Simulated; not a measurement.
# Hf2N2O: random displacements

This session takes Hf2N2O and sets out to compute energies and forces of randomly disturbed cells.

Computed with an electronic-structure code (DFT r2SCAN, scalar-relativistic, plane waves, PAW, unless a step's input says otherwise).

### 1 Starting point

It takes space group P2_1/m (No. 11, monoclinic). The conventional cell has a = 4.255 Å, b = 3.427 Å, c = 8.664 Å, α = 90.00°, β = 100.35°, γ = 90.00°. Hf (site symmetry m) has 6 N at 2.10 to 2.43 Å in its first shell of neighbours. Hf (site symmetry m) has 3 O at 1.99 to 2.20 Å and 2 N at 2.17 to 2.30 Å in its first shell of neighbours. N (site symmetry m) is surrounded by 4 Hf at 2.10 to 2.30 Å. Around N (site symmetry m) lie 4 Hf at 2.12 to 2.43 Å. O (site symmetry m) is surrounded by 3 Hf at 1.99 to 2.20 Å.

Coordinates:

```cif
data_structure
_symmetry_space_group_name_H-M 'P2_1/m'
_symmetry_Int_Tables_number 11
_cell_length_a 4.2546
_cell_length_b 3.4271
_cell_length_c 8.6637
_cell_angle_alpha 90.000
_cell_angle_beta 100.346
_cell_angle_gamma 90.000
_cell_volume 124.27
loop_
_atom_site_label
_atom_site_type_symbol
_atom_site_symmetry_multiplicity
_atom_site_Wyckoff_symbol
_atom_site_fract_x
_atom_site_fract_y
_atom_site_fract_z
_atom_site_occupancy
Hf1 Hf 2 e 0.21048 0.75000 0.89330 1
Hf2 Hf 2 e 0.37775 0.75000 0.32944 1
N1 N 2 e 0.16820 0.25000 0.75077 1
N2 N 2 e 0.28445 0.25000 0.09620 1
O1 O 2 e 0.68503 0.75000 0.56221 1
```

It goes back to an entry of the Materials Project, which need not be the stable form.

This cell was relaxed beforehand with the same method: volume 12.43 Å³/atom, gap on the mesh 1.59 eV.

### 2 Zero of energy

The reference gives a free energy of -65627.1142 eV, pressure 0.00 GPa, largest force 0.005 eV/Å and gap on the mesh 1.59 eV. It was computed beforehand with the settings of the runs below.

### 3 The scan: random displacements

All atoms are moved at random with no net shift, in some cells together with a random strain.

### 4 rms move = 0.079 Å

input.yaml reads:

```yaml
crystal:
  lattice:
    - [4.2808240672, 0.0447391527, -0.0225460326]
    - [0.0360226377, 3.359577271, -0.007688406]
    - [-1.5769187104, -0.0353041042, 8.5191312978]
  atoms:
    - { symbol: Hf, position: [0.2119047897, 0.7376515247, 0.8861954437] }
    - { symbol: Hf, position: [0.3821185567, 0.7497625957, 0.3270936503] }
    - { symbol: Hf, position: [0.6026567019, 0.2616178986, 0.6636260281] }
    - { symbol: Hf, position: [0.7944286572, 0.2514901065, 0.1106237024] }
    - { symbol: "N", position: [0.1582739354, 0.2460100572, 0.7422555288] }
    - { symbol: "N", position: [0.3017204586, 0.2577939713, 0.1006737666] }
    - { symbol: "N", position: [0.7129048303, 0.7563778559, 0.9049527918] }
    - { symbol: "N", position: [0.8582236719, 0.7476728944, 0.2593089609] }
    - { symbol: O, position: [0.6751945192, 0.7304442961, 0.562907437] }
    - { symbol: O, position: [0.3025738791, 0.2611787996, 0.4423626905] }
basis:
  ecutwfc: 500
kpoints:
  mp_grid: { grid: [8, 8, 4] }
hamiltonian:
  xc: r2scan
scf:
  occupations: { method: gaussian, width: 0.05 }
output:
  forces: true
  stress: true
  eigenvalues: true
```

The run is started by

```sh
$ dft run input.yaml --threads 2 --pin off --max-ram 5120MiB --backend cpu --events-out ev --progress --plain --runs-dir out
```

The log of the run (excerpt; [...] marks lines left out):

```text
Warning: RAYON_NUM_THREADS=2 ignored (pool sized by the plan → 2); use --threads N
[...]
Pseudopotentials: kind: paw
Pseudopotential: Hf, paw, valence charge 26, recommended cutoff 500 eV (meta_gga), Hf.paw
Pseudopotential: N, paw, valence charge 5, recommended cutoff 500 eV (meta_gga), N.paw
Pseudopotential: O, paw, valence charge 6, recommended cutoff 500 eV (meta_gga), O.paw
Functional definition: r2SCAN
[...]
Crystal: 10 atoms, lattice volume = 122.386 Å³
Basis set: ecut = 500 eV, 3093 PW (Γ), exchange–correlation on 128×100×256 points (64 copies of the dense FFT grid, shifted against one another)
Bands: 82, of which v1, the nominal top of the filled ones, is band 68 counted from 1 (67 counted from 0)
Symmetry: 1 space group operations
Space group: P1 (ITA 1), of the structure as read, at distance tolerance 5.0e-5 Å
k-points: 132 of 256 (time reversal used)
[...]
SCF iter   1: F=—  HF=-65626.546954 eV  |F-HF|=—  |Δ(HF+E_count)|=         —  Δρ=1.24e-2  dr2=3.20e-1  dr2_τ=7.78e-1  ethr=1.77e-3  ⟨swp⟩=5.8  Hψ=34880  notcnv=0  defer=229
[...]
SCF iter  10: F=-65626.663138 eV  HF=-65626.663138 eV  |F-HF|=8.59e-9  |Δ(HF+E_count)|=   4.49e-8  Δρ=5.36e-6  dr2=3.23e-8  dr2_τ=3.92e-9  ethr=7.35e-11  ⟨swp⟩=10.7  Hψ=44664  notcnv=0
[...]
SCF converged after 10 iterations
Free energy (F): -65626.663138 eV
[...]
E sigma→0 (E₀):  -65626.663138 eV
Fermi energy:    17.076551 eV
[...]
--- Forces (eV/Å), atoms counted from 1 ---
  atom   1  Hf    -0.52195364     0.45730534     0.70464659
  atom   2  Hf    -0.04163090     0.24591497     0.26554094
  atom   3  Hf     0.12721623    -2.33396613     1.58813475
  atom   4  Hf     0.51166520    -0.22537086    -0.52591723
  atom   5  N     -0.04833189    -0.07984056     0.43769298
  atom   6  N     -0.60269305     0.06908339     0.10508364
  atom   7  N      0.26720635    -0.32098981     0.04604873
  atom   8  N     -0.77188238     0.38488008    -0.72428492
[...]
--- Stress (GPa, compression-positive) ---
        0.804943      -1.011954      -0.524928
       -1.011952       9.460800      -1.448493
       -0.524931      -1.448499       1.578188
  P = ⅓ Tr σ = 3.9480 GPa (39.480 kbar)
--- Band table (eV; the first three rows and the last of 132) ---
[...]
```

Wall time 73 s (2 threads of Intel Xeon 6975P-C (Granite Rapids), shared host); peak memory 1.4 GiB.

### 5 At rms move = 0.115 Å

input.yaml reads:

```yaml
crystal:
  lattice:
    - [4.1820203365, 0.0645350614, 0.0245729729]
    - [0.0520344963, 3.4652421219, 0.0258021076]
    - [-1.4464525956, 0.0408219352, 8.6722548176]
  atoms:
    - { symbol: Hf, position: [0.2313272884, 0.730600353, 0.902756925] }
    - { symbol: Hf, position: [0.3860090956, 0.7763169907, 0.3262962411] }
    - { symbol: Hf, position: [0.6192685329, 0.2429821226, 0.6558937626] }
    - { symbol: Hf, position: [0.7907514985, 0.2708434942, 0.1084044929] }
    - { symbol: "N", position: [0.1743717, 0.281743917, 0.7443613789] }
    - { symbol: "N", position: [0.2634708636, 0.2455836418, 0.0994611086] }
    - { symbol: "N", position: [0.706987127, 0.7636747638, 0.897789828] }
    - { symbol: "N", position: [0.8216031756, 0.7238005641, 0.2594135214] }
    - { symbol: O, position: [0.6745095204, 0.7056448351, 0.566862612] }
    - { symbol: O, position: [0.3317011979, 0.2588093175, 0.4387601294] }
basis:
  ecutwfc: 500
kpoints:
  mp_grid: { grid: [8, 8, 4] }
hamiltonian:
  xc: r2scan
scf:
  occupations: { method: gaussian, width: 0.05 }
output:
  forces: true
  stress: true
  eigenvalues: true
```

The run is started by

```sh
$ dft run input.yaml --threads 2 --pin off --max-ram 5120MiB --backend cpu --events-out ev --progress --plain --runs-dir out
```

The log of the run (excerpt; [...] marks lines left out):

```text
Warning: RAYON_NUM_THREADS=2 ignored (pool sized by the plan → 2); use --threads N
[...]
[... 5 set-up lines as earlier in the session ...]
[...]
Crystal: 10 atoms, lattice volume = 125.763 Å³
Basis set: ecut = 500 eV, 3195 PW (Γ), exchange–correlation on 128×108×288 points (64 copies of the dense FFT grid, shifted against one another)
Bands: 82, of which v1, the nominal top of the filled ones, is band 68 counted from 1 (67 counted from 0)
[... 2 set-up lines as earlier in the session ...]
k-points: 132 of 256 (time reversal used)
[...]
SCF converged after 10 iterations
Free energy (F): -65625.637680 eV
[...]
E sigma→0 (E₀):  -65625.637680 eV
Fermi energy:    16.433543 eV
[...]
--- Forces (eV/Å), atoms counted from 1 ---
  atom   1  Hf    -1.44451628     0.61073675    -2.69807923
  atom   2  Hf    -1.78429794    -1.14996673     1.70112184
  atom   3  Hf    -0.36690131    -3.18624771     3.23288031
  atom   4  Hf    -0.85547495    -0.92059622    -0.17488206
  atom   5  N     -0.42548149    -1.03847486     1.29046431
  atom   6  N      1.87543174     0.19279236    -0.13219879
  atom   7  N      1.17407034    -0.37628887     2.00064013
  atom   8  N      1.17575636     1.39244392    -1.41596855
[...]
--- Stress (GPa, compression-positive) ---
       12.320633      -2.190128      -1.663268
       -2.190127       2.571168       1.066581
       -1.663268       1.066584      -1.154339
  P = ⅓ Tr σ = 4.5792 GPa (45.792 kbar)
--- Band table (eV; the first three rows and the last of 132) ---
[...]
```

Wall time 75 s (2 threads of Intel Xeon 6975P-C (Granite Rapids), shared host); peak memory 1.5 GiB.

### 6 All points together

All points in order; energies are free energies above the reference cell:

```csv
rms move (Å),ΔE (meV/atom),largest force (eV/Å),shortest distance (Å),pressure (GPa),gap on the mesh (eV)
0.000,0.0,0.01,2.00,0.0,1.59
0.079,45.1,3.00,1.87,3.9,1.59
0.115,147.6,5.38,1.81,4.6,1.24
```

### 7 Outcome

```
      quantity                                     value
costliest cell  147.6 meV/atom at an rms move of 0.115 Å
```

**Reading.** The cost runs from 45.1 to 147.6 meV/atom. Energy over the square of the rms move lies between 7.3 and 11.1 eV/Å² per atom; a harmonic solid under isotropic random moves would keep it roughly constant, while strain and close contacts change it. The gap on the mesh stays between 1.24 and 1.59 eV. These runs have no spin-orbit coupling; with Hf it would split and shift bands.
